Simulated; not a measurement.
YIn$_{3}$: do energies and stresses tell the same story?

Computed with an electronic-structure code, DFT PBEsol, scalar-relativistic, plane waves, PAW.

Settings: cutoff 420 eV, Γ-centred mesh 10×10×10 on the computed 4-atom cell, Gaussian smearing of 0.10 eV; no spin polarisation.

Relaxed cell: Pm-3m, a = 4.565 Å, b = 4.565 Å, c = 4.565 Å, α = 90.00°, β = 90.00°, γ = 90.00°, 4 atoms in the primitive cell. Whether it is the stable form of this composition wasn't checked.

Energies at zero smearing and pressures from the stress tensor, at volumes with shape and atoms relaxed:
```tsv
V (Å³/atom)	E − E(first) (meV/atom)	P (GPa)
20.927	0.00	10.86
21.640	-40.35	7.37
22.354	-66.38	4.46
23.067	-80.55	2.02
23.781	-84.79	-0.03
24.494	-80.62	-1.77
25.207	-69.33	-3.23
26.159	-45.14	-4.84
```

**Question.** Check P = −dE/dV between neighbouring volumes, and get the bulk modulus from the pressures alone.

**Answer.** With 1 eV/Å³ = 160.2 GPa:
```csv
middle V (Å³/atom),−ΔE/ΔV (GPa),mean P (GPa)
21.284,9.061,9.116
21.997,5.846,5.918
22.710,3.182,3.243
23.424,0.952,0.996
24.137,-0.936,-0.899
24.851,-2.536,-2.501
25.683,-4.074,-4.035
```

The two differ by 0.07 GPa at most. The mean of two end pressures misses the average over a step by about ΔV² P″/12, up to 0.05 GPa here; with that taken off 0.03 GPa remains. The stress is the derivative of the free energy, not of the energy at zero smearing, and with free energies 0.00 GPa remains. Around V = 23.781 Å³/atom, the two neighbours give B = −V ΔP/ΔV = 23.781 × 3.79 / 1.427 = 63.2 GPa, against B0 = 63.1 GPa from the Birch–Murnaghan fit of the energies.

Wall time of the runs with 4 atoms in the input, where recorded: PBEsol single point (8 runs), 8.6 to 75 s each on one thread of Intel Xeon Platinum 8259CL (Skylake/Cascade Lake); PBEsol cell relaxation, 38 s on one thread of Arm Neoverse V1. Launch command: `dft run input.yaml --threads 1 --pin off --max-ram 2560MiB --backend cpu --events-out ev --progress --plain --runs-dir out`. The times give a sense of scale, and aren't a controlled comparison. The hosts were shared, and the program was a development build.
